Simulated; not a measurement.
Runs of the program on Fe. Symmetry: Fmmm, No. 69, orthorhombic system. Conventional cell: a = 2.997 Å, b = 3.883 Å, c = 3.930 Å, α = 90.00°, β = 90.00°, γ = 90.00°. Around Fe (site symmetry mmm) lie 12 Fe at 2.45 to 2.76 Å.

```tsv
task	level	fixed moment (μB)	cell	k mesh	gap on the mesh (eV)	pressure (GPa)	moment (μB)	relaxed volume (Å³/atom)
single point	PBEsol	3.0	as given	11 × 11 × 11	-	12.7	3.00	-
relaxation of cell and atoms	PBEsol+D4	-	relaxed	13 × 13 × 13	none	0.0	2.04	10.66
single point	PBEsol	1.5	as given	11 × 11 × 11	-	-20.1	1.50	-
relaxation of cell and atoms	PBEsol+D3(BJ)	-	relaxed	13 × 13 × 13	none	0.0	2.02	(c)
single point	PBEsol	6.0	as given	11 × 11 × 11	-	217.4	6.00	-
relaxation of cell and atoms	PBEsol	-	relaxed	13 × 13 × 13	none	0.0	(a)	10.79
relaxation of cell and atoms	PBEsol+D3(BJ)-ATM	-	relaxed	13 × 13 × 13	none	0.0	2.03	10.60
single point	PBEsol	0.8	as given	11 × 11 × 11	-	(b)	0.80	-
```

Alike in all rows: potentials or basis built-in PAW; spin collinear, ferromagnetic start; cutoff (eV) 420; smearing fermi-dirac 0.05 eV.

Problem. Estimate the missing entries.

Solution. (a) 2.06; (b) -26.0; (c) 10.55.

Caveats: the PAW data sets come from PBE, with cores solved anew for the run's functional, which leaves a small shift of forces and pressure; the total moment is fixed, so each spin has its own Fermi level (some runs); the thresholds are loose for stress (some runs); the plane-wave basis is chosen anew once the cell has moved, so the energies of steps on either side of that aren't comparable (some runs); pairwise dispersion overbinds metals, which lowers pressure and volume (some runs); the pressure on the cell as given is tens of GPa (some runs).

A gap of «none» marks a metal or a gap under the smearing width.

Cost: 8 timed runs behind this took 4.3 to 48 s of wall time each (median 23 s), on 2 threads of AMD EPYC 7R43 (Zen 3). Among them: PBEsol single point (4 runs), 4.3 to 5.7 s each; PBEsol+D3(BJ) cell relaxation, 41 s; PBEsol cell relaxation, 43 s; PBEsol+D4 cell relaxation, 48 s. Launch command: `dft run input.yaml --threads 2 --pin off --max-ram 5632MiB --backend cpu --events-out ev --progress --plain --runs-dir out`. Each time covers all that its run computed. The hosts were shared, so the times are rough. The program was a development build.
